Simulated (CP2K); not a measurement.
# YbS under changes of volume

One of the cells (22.870 Å³/atom); the others are scaled copies at fixed shape and fractional positions:

```
Yb S
1.0
     4.01425    0.00000    0.00000
     2.00712    3.47644    0.00000
     2.00712    1.15881    3.27762
Yb S
1 1
Direct
  0.50000 0.50000 0.50000
  0.00000 0.00000 0.00000
```

| Item | Value |
| --- | --- |
| Program | CP2K 2026.2 |
| Functional | LDA |
| Potentials or basis | GTH_POTENTIALS Yb GTH-PADE-q24, S GTH-PADE-q6; DZVP-MOLOPT-SR-GTH, DZVP-MOLOPT-PBE-GTH basis |
| Density cutoff | 6123 eV |
| k mesh | 8 × 8 × 8 |
| Occupations | fermi-dirac, width 0.05 eV |
| Spin | collinear spin, zero start |
| Starting moments | [0.0, 0.0] μB |

```tsv
volume (Å³/atom)	energy over the lowest point (meV/atom)	pressure (GPa)
21.498	0.00	-6.5
21.955	20.20	-7.6
22.413	43.28	-8.5
22.870	?	?
23.327	96.74	-10.1
23.785	126.50	-10.7
24.242	158.00	-11.3
```

Question: What does the run at 22.870 Å³/atom give?

Answer: Energy over the lowest point 68.90 meV/atom; pressure -9.4 GPa.

Worked out: A Birch-Murnaghan fit of order 3 (a polynomial in V^(-2/3)) to the other rows has no minimum within the range. It gives 68.90 meV/atom at 22.870 Å³/atom, against the run's 68.90, and -dE/dV = -9.4 GPa, against -9.4.

Energies are extrapolated to zero smearing.

Caveats: the basis of atomic orbitals isn't converged, which shifts pressures, moduli and gaps; without U or exact exchange the f levels are misplaced, which can shift volumes.

Time and hardware: 7 timed runs behind this (LDA single point; inputs of 2 atoms) took 3.3 to 8.4 min of wall time each (median 4.5 min), on 4 threads of Intel Xeon Platinum 8375C (Ice Lake). Launch command: `OMP_NUM_THREADS=4 cp2k.psmp -i ybs_eos.inp -o ybs_eos.out`. The hosts were shared, so the times are rough.
